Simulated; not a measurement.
## GaBi: do energies and stresses tell the same story?

These are results of DFT PBE, scalar-relativistic, plane waves, PAW, not measurements.

Settings: cutoff 420 eV, Γ-centred mesh 12×12×12 on the computed 2-atom cell, Gaussian smearing of 0.10 eV; no spin polarisation.

Relaxed cell: F-43m, a = 6.454 Å, b = 6.454 Å, c = 6.454 Å, α = 90.00°, β = 90.00°, γ = 90.00°, 2 atoms in the primitive cell. Whether it is the stable form of this composition wasn't checked.

Energies at zero smearing and pressures from the stress tensor, at volumes with shape and atoms relaxed:
```json
{"V (Å³/atom)": "29.568", "E − E(first) (meV/atom)": "0.00", "P (GPa)": "6.11"}
{"V (Å³/atom)": "30.576", "E − E(first) (meV/atom)": "-32.10", "P (GPa)": "4.15"}
{"V (Å³/atom)": "31.584", "E − E(first) (meV/atom)": "-52.92", "P (GPa)": "2.51"}
{"V (Å³/atom)": "32.592", "E − E(first) (meV/atom)": "-64.24", "P (GPa)": "1.12"}
{"V (Å³/atom)": "33.600", "E − E(first) (meV/atom)": "-67.55", "P (GPa)": "-0.04"}
{"V (Å³/atom)": "34.608", "E − E(first) (meV/atom)": "-64.10", "P (GPa)": "-1.03"}
{"V (Å³/atom)": "35.616", "E − E(first) (meV/atom)": "-54.96", "P (GPa)": "-1.85"}
{"V (Å³/atom)": "36.960", "E − E(first) (meV/atom)": "-35.46", "P (GPa)": "-2.76"}
```

Task: Check P = −dE/dV between neighbouring volumes, and get the bulk modulus from the pressures alone.

Result: With 1 eV/Å³ = 160.2 GPa:
```tsv
middle V (Å³/atom)	−ΔE/ΔV (GPa)	mean P (GPa)
30.072	5.102	5.129
31.080	3.310	3.331
32.088	1.800	1.817
33.096	0.526	0.541
34.104	-0.549	-0.534
35.112	-1.454	-1.439
36.288	-2.324	-2.304
```

The two differ by 0.03 GPa at most. The mean of two end pressures misses the average over a step by about ΔV² P″/12, up to 0.03 GPa here; with that taken off 0.00 GPa remains. Around V = 33.600 Å³/atom, the two neighbours give B = −V ΔP/ΔV = 33.600 × 2.15 / 2.016 = 35.8 GPa, against B0 = 35.9 GPa from the Birch–Murnaghan fit of the energies.

Spin–orbit coupling is left out, which can shift energies with elements as heavy as these.

Wall times with 2 atoms in the input, where recorded: PBE single point (8 runs), 7.5 to 56 s each; PBE cell relaxation, 46 s. They ran on one thread of Arm Neoverse V1. Launch command: `dft run input.yaml --threads 1 --pin off --max-ram 2560MiB --backend cpu --events-out ev --progress --plain --runs-dir out`. The times give a sense of scale, and aren't a controlled comparison. The hosts were shared, and the program was a development build.
